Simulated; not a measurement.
Al2O3: an elastic constant from a strain scan

These are results of DFT LDA, scalar-relativistic, plane waves, PAW, not measurements. Cutoff 420 eV, Γ-centred 12×12×12 k-points, Gaussian smearing of 0.05 eV. No spin polarisation. Energies are free energies at this smearing, counted from the undisturbed cell; pressure is positive in compression.

Zero of the scan (relaxed at this level; this form isn't the usual structure):

```xyz
5
Lattice="1.4941 0.8626 5.7180 -1.4941 0.8626 5.7180 0.0000 -1.7252 5.7180" Properties=species:S:1:pos:R:3 pbc="T T T"
Al    0.0000    0.0000   13.8436
Al    0.0000    0.0000    5.2604
O     0.0000    0.0000   16.6712
O     0.0000    0.0000    7.1685
O     0.0000    0.0000    3.3204
```

The cell is strained by ε times the Voigt pattern (0, 0, 0, 0, 0, 1) (xx, yy, zz, yz, xz, xy; engineering shear) with fractional coordinates fixed. The cell holds 5 atoms in V0 = 44.22 Å³. The stress column is τ = (1/V0) dE/dε, got from the stress tensor σ (compression positive) at each point as −det(1 + εP) σ : P(1 + εP)⁻¹, with P the pattern as a tensor.

```
      ε  ΔE (meV/atom)  τ (GPa)
-0.0350          6.033   -6.247
-0.0300          4.433   -5.351
-0.0250          3.077   -4.457
-0.0200          1.970   -3.564
-0.0100          0.501   -1.781
 0.0000          0.000    0.000
 0.0100          0.501    1.781
 0.0200          1.970    3.564
 0.0250          3.077    4.457
 0.0300          4.433    5.351
 0.0350          6.033    6.247
 0.0400              ?        ?
```

Question: Which combination of elastic constants does this scan measure, and how large is it?

Answer: For small ε, τ = τ0 + Kε with K = pᵀCp, which for this pattern is C66 in the Cartesian frame shown. The parabola through τ at ε = -0.0100, 0 and 0.0100 has slope K = 178 GPa at zero. The energies per cell, E = NΔE, of the same two points give K = 2[E(ε₊)/ε₊ − E(ε₋)/ε₋]/[(ε₊ − ε₋)V0] = 181 GPa, in agreement. These are clamped-ion values.

Question: Predict the withheld row at ε = 0.0400 from the harmonic law, and compare.

Answer: ΔE = V0(τ0 ε + Kε²/2)/N = 7.864 meV/atom and τ = 7.12 GPa. The calculation gives 7.884 meV/atom and 7.14 GPa, a miss of 0.3 % of the harmonic energy, so the harmonic law still holds here.

Forces appear on the atoms along this scan, and letting them relax would lower the energy and soften the response.

Cost: 7 of the runs behind this (LDA single point; inputs of 5 atoms) took 21 s to 2.2 min of wall time each (median 1.8 min), on 1 to 2 threads of Intel Xeon at 2.5 GHz (Skylake/Cascade Lake). Launch command of the longest: `dft run input.yaml --threads 1 --pin off --max-ram 2560MiB --backend cpu --events-out ev --progress --plain --runs-dir out`. The hosts were shared with other jobs. The program was a development build.
